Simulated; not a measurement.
# I-127 fingerprints of the forms of AgI

The numbers come from a DFT calculation (PBE, plane waves and PAW, scalar-relativistic, 420 eV cutoff). Q(I-127) = -688.2 mb, I = 5/2. The cells come from the COD and the Materials Project (computed, not necessarily observed phases), with the atoms as given or relaxed (PBE, cell held). Spin–orbit coupling is left out.

Task: A calculated I-127 parameter set reads: |C_Q| = 15.8 MHz, η = 0.00. Which structure does it belong to?
A. P6_3mc, 4 atoms in the cell run; I site: 4 Ag at 2.81–2.82 Å
B. P4/nmm, 4 atoms in the cell run; I site: 4 Ag at 2.91 Å

Result: A. AgI in P6_3mc gives |C_Q| = 15.8 MHz, η = 0.00; there I has 4 Ag at 2.81–2.82 Å. AgI in P4/nmm gives |C_Q| = 264 MHz, η = 0.00; there I has 4 Ag at 2.91 Å.

Time and hardware: of two timed runs behind this (inputs of 4 atoms), the shorter took 15 s of wall time and the longer 18 s, on one thread of AMD EPYC 9R14 (Zen 4) or Arm Neoverse V1. The hosts were shared with other jobs. The program was a development build.
